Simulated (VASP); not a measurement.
# CdO (Monteponite) (Fm-3m) in VASP: further runs

The runs below take CdO (Monteponite) through relaxation of cell and atoms, single point, with optPBE-vdW, optB88-vdW, BEEF-vdW, LDA.

Program: VASP 6.6.1. These are calculated values, not measurements. Logs are shortened: lines on timing, memory, paths and dates and some standing lists are left out, and cuts for length are marked.

**1. The structure**

It takes space group Fm-3m (No. 225, cubic). The conventional cell has a = 4.699 Å, b = 4.699 Å, c = 4.699 Å, α = 90.00°, β = 90.00°, γ = 90.00°. Cd (site symmetry m-3m) is surrounded by 6 O at 2.35 Å. O (site symmetry m-3m) is surrounded by 6 Cd at 2.35 Å.

**2. Relaxation of cell and atoms, optPBE-vdW**

Input file INCAR:

```
PREC = Accurate ; ENCUT = 600
EDIFF = 1E-7 ; ISMEAR = -1
SIGMA = 0.05 ; LREAL = False
LASPH = True ; NELM = 60
ALGO = Normal ; ISIF = 3
LWAVE = False ; LCHARG = False
GGA = OR ; LUSE_VDW = True
AGGAC = 0.0 ; IBRION = 2
NSW = 40 ; EDIFFG = -0.01
```

Input file KPOINTS:

```
Automatic mesh
0
Gamma
  10 10 10
```

Input file POSCAR:

```
CdO
1.0
    0.0000000000      2.3495000000      2.3495000000
    2.3495000000      0.0000000000      2.3495000000
    2.3495000000      2.3495000000      0.0000000000
Cd O
1 1
Direct
    0.0000000000      0.0000000000      0.0000000000
    0.5000000000      0.5000000000      0.5000000000
```

Potentials or basis: VASP PAW PBE potentials, release 64 (Cd, O).

The run is started by

```
$ cat potpaw_PBE.64/Cd/POTCAR potpaw_PBE.64/O/POTCAR > POTCAR
$ mpirun -np 1 vasp_std > vasp.out
```

OUTCAR:

```text
PREC = Accurate
   ENCUT = 600
   EDIFF = 1E-7
   ISMEAR = -1
   LREAL = False
   LASPH = True
   NELM = 60
   ISIF = 3
   GGA = OR
   IBRION = 2
   NSW = 40
   EDIFFG = -0.01

 ion  position               nearest neighbor table
   1  0.000  0.000  0.000-   2 2.35   2 2.35   2 2.35   2 2.35   2 2.35   2 2.35
   2  0.500  0.500  0.500-   1 2.35   1 2.35   1 2.35   1 2.35   1 2.35   1 2.35

  LATTYP: Found a face centered cubic cell.
 ALAT       =     4.6990000000

  Lattice vectors:

 A1 = (   0.0000000000,   2.3495000000,   2.3495000000)
 A2 = (   2.3495000000,   0.0000000000,   2.3495000000)
 A3 = (   2.3495000000,   2.3495000000,   0.0000000000)

Analysis of symmetry for initial positions (statically):
=====================================================================
 Subroutine PRICEL returns:
 Original cell was already a primitive cell.

 Routine SETGRP: Setting up the symmetry group for a
 face centered cubic supercell.

 Subroutine GETGRP returns: Found 48 space group operations
 (whereof 48 operations were pure point group operations)
 out of a pool of 48 trial point group operations.

The static configuration has the point symmetry O_h .

Analysis of symmetry for dynamics (positions and initial velocities):
=====================================================================
 Subroutine PRICEL returns:
 Original cell was already a primitive cell.

 Routine SETGRP: Setting up the symmetry group for a
 face centered cubic supercell.

 Subroutine GETGRP returns: Found 48 space group operations
 (whereof 48 operations were pure point group operations)
 out of a pool of 48 trial point group operations.

The dynamic configuration has the point symmetry O_h .

 Subroutine INISYM returns: Found 48 space group operations
 (whereof 48 operations are pure point group operations),
 and found     1 'primitive' translations

----------------------------------------------------------------------------------------

                                     Primitive cell

  volume of cell :      25.9392

  direct lattice vectors                    reciprocal lattice vectors
     0.000000000  2.349500000  2.349500000    -0.212811236  0.212811236  0.212811236
     2.349500000  0.000000000  2.349500000     0.212811236 -0.212811236  0.212811236
     2.349500000  2.349500000  0.000000000     0.212811236  0.212811236 -0.212811236

  length of vectors
     3.322694765  3.322694765  3.322694765     0.368599874  0.368599874  0.368599874

  position of ions in fractional coordinates (direct lattice)
     0.000000000  0.000000000  0.000000000
     0.500000000  0.500000000  0.500000000

  ion indices of the primitive-cell ions
   primitive index   ion index
                 1           1
                 2           2

----------------------------------------------------------------------------------------

 KPOINTS: Automatic mesh

Automatic generation of k-mesh.
 Grid dimensions read from file:
 generate k-points for:   10   10   10

 Generating k-lattice:

  Cartesian coordinates                     Fractional coordinates (reciprocal lattice)
    -0.021281124  0.021281124  0.021281124     0.100000000  0.000000000  0.000000000
     0.021281124 -0.021281124  0.021281124     0.000000000  0.100000000  0.000000000
     0.021281124  0.021281124 -0.021281124     0.000000000  0.000000000  0.100000000

  Length of vectors
     0.036859987  0.036859987  0.036859987

  Shift w.r.t. Gamma in fractional coordinates (k-lattice)
     0.000000000  0.000000000  0.000000000

 Subroutine IBZKPT returns following result:
 ===========================================

 Found     47 irreducible k-points:

 Following reciprocal coordinates:
            Coordinates               Weight
  0.000000  0.000000  0.000000      1.000000
  0.100000  0.000000  0.000000      8.000000
  0.200000  0.000000  0.000000      8.000000
  0.300000  0.000000  0.000000      8.000000
  0.400000  0.000000  0.000000      8.000000
  0.500000  0.000000  0.000000      4.000000
[... 16 lines left out ...]
  0.300000  0.300000  0.000000      6.000000
  0.400000  0.300000  0.000000     24.000000
 [... further k-points ...]
   k-points           NKPTS =     47   k-points in BZ     NKDIM =     47   number of bands    NBANDS=     13
   number of dos      NEDOS =    301   number of ions     NIONS =      2
   total plane-waves  NPLWV =  21952
   dimension x,y,z NGX =    28 NGY =   28 NGZ =   28
   dimension x,y,z NGXF=    56 NGYF=   56 NGZF=   56
   ions per type =               1   1
   NGX,Y,Z   is equivalent  to a cutoff of  14.01, 14.01, 14.01 a.u.
   NGXF,Y,Z  is equivalent  to a cutoff of  28.02, 28.02, 28.02 a.u.
 SYSTEM =  unknown system
   PREC   = accura    normal or accurate (medium, high low for compatibility)
   ISTART =      0    job   : 0-new  1-cont  2-samecut
   ICHARG =      2    charge: 1-file 2-atom 10-const
   ISPIN  =      1    spin polarized calculation?
   LNONCOLLINEAR =      F non collinear calculations
   LSORBIT =      F    spin-orbit coupling
   LASPH  =      T    aspherical Exc in radial PAW
   ENCUT  =  600.0 eV  44.10 Ry    6.64 a.u.   6.64  6.64  6.64*2*pi/ulx,y,z
   NELM   =     60;   NELMIN=  2; NELMDL= -5     # of ELM steps
   EDIFF  = 0.1E-06   stopping-criterion for ELM
   LREAL  =      F    real-space projection
   EDIFFG = -.1E-01   stopping-criterion for IOM
   NSW    =     40    number of steps for IOM
   IBRION =      2    ionic relax: 0-MD 1-quasi-New 2-CG
   NFREE  =      1    steps in history (QN), initial steepest desc. (CG)
   ISIF   =      3    stress and relaxation
   ISYM   =      2    0-nonsym 1-usesym 2-fastsym
   POTIM  = 0.5000    time-step for ionic-motion
   TEBEG  =    0.0;   TEEND  =   0.0 temperature during run
   PSTRESS=    0.0 pullay stress
   NELECT =      18.0000    total number of electrons
   NUPDOWN=      -1.0000    fix difference up-down
   EMIN   =  10.00;   EMAX   =-10.00  energy-range for DOS
   EFERMI =   0.00;   METHOD = LEGACY
   ISMEAR =    -1;   SIGMA  =   0.05  broadening in eV -4-tet -1-fermi 0-gaus
   EFERMI_NEDOS =   21; number of points for ismear=-14 and -15
   IALGO  =     38    algorithm
   IMIX   =      4    mixing-type and parameters
     AMIX     =   0.40;   BMIX     =  1.00
     AMIX_MAG =   1.60;   BMIX_MAG =  1.00
  volume/ion in A,a.u.               =      12.97        87.52
  Fermi-wavevector in a.u.,A,eV,Ry     =   1.449373  2.738918 28.581522  2.100683
  Thomas-Fermi vector in A             =   2.567107
   LORBIT       =      0    0 simple, 1 ext, 2 COOP (PROOUT), +10 PAW based schemes
   GGA     = OR    functional components
   LHFCALC =     F    Hartree Fock is set to
   AEXX    =    0.0000 exact exchange contribution
   IVDW_NL    =     1    kernel type
   BPARAM     = 6.3000
   IVDW    =     0    specifies the selected vdW correction
   LEPSILON=     F    determine dielectric tensor
   LRPA    =     F    only Hartree local field effects (RPA)
 conjugate gradient relaxation of ions
 non-spin polarized calculation
  energy-cutoff  :      600.00
  volume of cell :       25.94
 maximum number of plane-waves:       893
   NGX = 13   NGY = 13   NGZ = 13

--------------------------------------- Ionic step        1  -------------------------------------------

 number of electron      18.0000002 magnetization

 Free energy of the ion-electron system (eV)
  ---------------------------------------------------
  ext. energy  EPLUGINS =         0.00000000
  ---------------------------------------------------
  free energy    TOTEN  =        -2.69001382 eV

  energy without entropy =       -2.68947524  energy(sigma->0) =       -2.68974453

------------------------ aborting loop because EDIFF is reached ----------------------------------------

  FORCE on cell =-STRESS in cart. coord.  units (eV):
  Direction    XX          YY          ZZ          XY          YZ          ZX
  --------------------------------------------------------------------------------------
  -------------------------------------------------------------------------------------
  Total        1.3235888      1.3235888      1.3235888      0.0000000      0.0000000     -0.0000000
  in kB       81.7536839     81.7536839     81.7536839      0.0000000      0.0000000     -0.0000000
  external PRESSURE =      81.7536839 kB  Pullay stress =       0.0000000 kB
[... 61 lines left out ...]
Total vdW correction in eV:      3.7004688

--------------------------------------- Ionic step        3  -------------------------------------------

 number of electron      17.9999995 magnetization

 Free energy of the ion-electron system (eV)
  ---------------------------------------------------
  ext. energy  EPLUGINS =         0.00000000
  ---------------------------------------------------
  free energy    TOTEN  =        -2.72667942 eV

  energy without entropy =       -2.72612432  energy(sigma->0) =       -2.72640187

 E-fermi :   1.6197     XC(G=0): -11.3359

 val. band max:        1.4462461562   @ k =   0.5000   0.0000   0.0000
 cond. band min:       2.0377831005   @ k =   0.1000   0.0000   0.0000
 fundamental gap:      0.5915369443
 Fermi energy:         1.6196783972

 k-point     1 :       0.0000    0.0000    0.0000
  band No.  band energies     occupation
      1     -15.4628      2.00000
      2      -5.2138      2.00000
      3      -5.2138      2.00000
      4      -5.2138      2.00000
      5      -4.9353      2.00000
      6      -4.9353      2.00000
      7       0.3379      2.00000
      8       0.3379      2.00000
      9       0.3379      2.00000
     10       0.9988      1.99999
     11      16.6875      0.00000
     12      18.2462      0.00000
     13      18.2462      0.00000
[... 353 lines left out ...]
 k-point    24 :       0.4000    0.3000    0.0000
  band No.  band energies     occupation
      1     -14.9407      2.00000
      2      -5.5070      2.00000
      3      -5.1914      2.00000
      4      -4.9395      2.00000
      5      -4.8031      2.00000
      6      -4.6997      2.00000
      7      -1.7845      2.00000
      8      -0.1961      2.00000
      9      -0.1177      2.00000
     10       5.6495      0.00000
     11      10.0577      0.00000
     12      12.3022      0.00000
     13      14.3210      0.00000

 [... further k-points ...]

------------------------ aborting loop because EDIFF is reached ----------------------------------------

  FORCE on cell =-STRESS in cart. coord.  units (eV):
  Direction    XX          YY          ZZ          XY          YZ          ZX
  --------------------------------------------------------------------------------------
  -------------------------------------------------------------------------------------
  Total       -0.0018539     -0.0018539     -0.0018539     -0.0000000     -0.0000000     -0.0000000
  in kB       -0.1081627     -0.1081627     -0.1081627     -0.0000000     -0.0000000     -0.0000000
  external PRESSURE =      -0.1081627 kB  Pullay stress =       0.0000000 kB
[... 17 lines left out ...]
  FREE ENERGIE OF THE ION-ELECTRON SYSTEM (eV)
  ---------------------------------------------------
  free  energy   TOTEN  =        -2.7266794153 eV

  energy  without entropy=       -2.7261243173  energy(sigma->0) =       -2.72640187

Total vdW correction in eV:      3.6532490

 reached required accuracy - stopping structural energy minimisation
```

Run time: 3.9 min. Hardware: 1 thread of Intel Xeon Platinum 8375C at 2.90GHz (Ice Lake), shared host; peak memory 0.34 GiB.

Results:

```
Free energy                            : -2.7267 eV
Relaxed volume                         : 13.73 Å³/atom
Relaxed cell                           : a = 3.386 Å, b = 3.386 Å, c = 3.386 Å, α = 60.00°, β = 60.00°, γ = 60.00°
Space group after relaxing (to 0.05 Å) : Fm-3m (No. 225)
Energy gained by relaxing              : 18.3 meV/atom
Ionic steps                            : 3
Pressure after relaxing                : 0.0 GPa
Band gap on the k mesh                 : none (metal or under the smearing width)
```

The path:
```csv
step,energy change (eV),largest force (eV/Å),pressure (GPa),volume (Å³)
1,0.0000,0.0000,8.18,25.94
2,-0.0223,0.0000,-4.25,28.50
3,-0.0367,0.0000,-0.01,27.46
```

Final structure:
```xyz
2
Lattice="0.0000 2.3946 2.3946 2.3946 0.0000 2.3946 2.3946 2.3946 0.0000" Properties=species:S:1:pos:R:3 pbc="T T T"
Cd    0.0000    0.0000    0.0000
O     2.3946    2.3946    2.3946
```

Levels at points of the mesh, in eV from the Fermi level:
| k point | band 6 | band 7 | band 8 | band 9 | band 10 | band 11 | band 12 | band 13 |
| --- | --- | --- | --- | --- | --- | --- | --- | --- |
| (0.00, 0.00, 0.00) | -6.55 | -1.28 | -1.28 | -1.28 | -0.62 | 15.07 | 16.63 | 16.63 |
| (0.50, 0.00, 0.00) | -6.36 | -3.84 | -0.17 | -0.17 | 4.41 | 6.73 | 11.53 | 11.53 |
| (0.50, 0.50, 0.00) | -5.98 | -4.04 | -2.18 | -2.18 | 3.44 | 8.26 | 11.10 | 12.74 |

Caveat: the PAW data sets were made with another functional, which shifts forces and pressure a little; this crystal is a semiconductor, whose small gap the functional closes, so the metal is an error of the method. Zero-point motion and thermal expansion aren't in these numbers.

[end of part 1 of 3]
